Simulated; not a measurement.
BaGe2: a fit and a missing row

BaGe2, I4_1/amd, a = 4.718 Å, c = 14.610 Å. The structure is a COD entry; whether it is the stable form wasn't checked. The program: PBEsol, PAW, 420 eV, Γ-centred 10×10×10 mesh on 6 atoms, Gaussian smearing 0.10 eV; no spin polarisation. Shape and atoms are relaxed at each volume; pressure is positive in compression.

| V (Å³/atom) | P (GPa) |
| --- | --- |
| 25.475 | 3.17 |
| 26.288 | 1.46 |
| 27.101 | 0.00 |
| 27.914 | -1.24 |
| 28.727 | ? |

Q: Take V0 = 27.101 Å³/atom, fit the third-order Birch–Murnaghan form to the other rows, and predict the missing pressure.

A: With the Eulerian strain f = ½[(V0/V)^(2/3) − 1] and y = P/[3f(1 + 2f)^(5/2)], the form is the line y = B0 + 1.5 B0 (B0′ − 4) f. Rows (f, y): 0.02106, 45.3; 0.01026, 45.1; -0.00976, 44.5. Means f = 0.007187, y = 44.967; Σ(Δf)² = 0.0004891, ΣΔfΔy = 0.01294; the slope is their ratio. y = 44.78 + 26.46 f GPa, so B0 = 44.8 GPa and B0′ = 4 + 2 × (26.46)/(3 × 44.78) = 4.39. At V = 28.727, f = -0.01905, y = 44.28 and P = -2.30 GPa. The run gave -2.30 GPa, the same to the digits shown. The form still works here, 33 % of the fitted range beyond its end.

Wall time of the runs with 6 atoms in the input, where recorded: PBEsol fixed-volume relaxation (4 runs), 3 to 3.3 min each on one thread of Arm Neoverse V1; PBEsol cell relaxation, 3.5 min on one thread of Arm Neoverse V2. Each time covers all that its run computed. The hosts were shared, so the times are rough. The program was a development build.
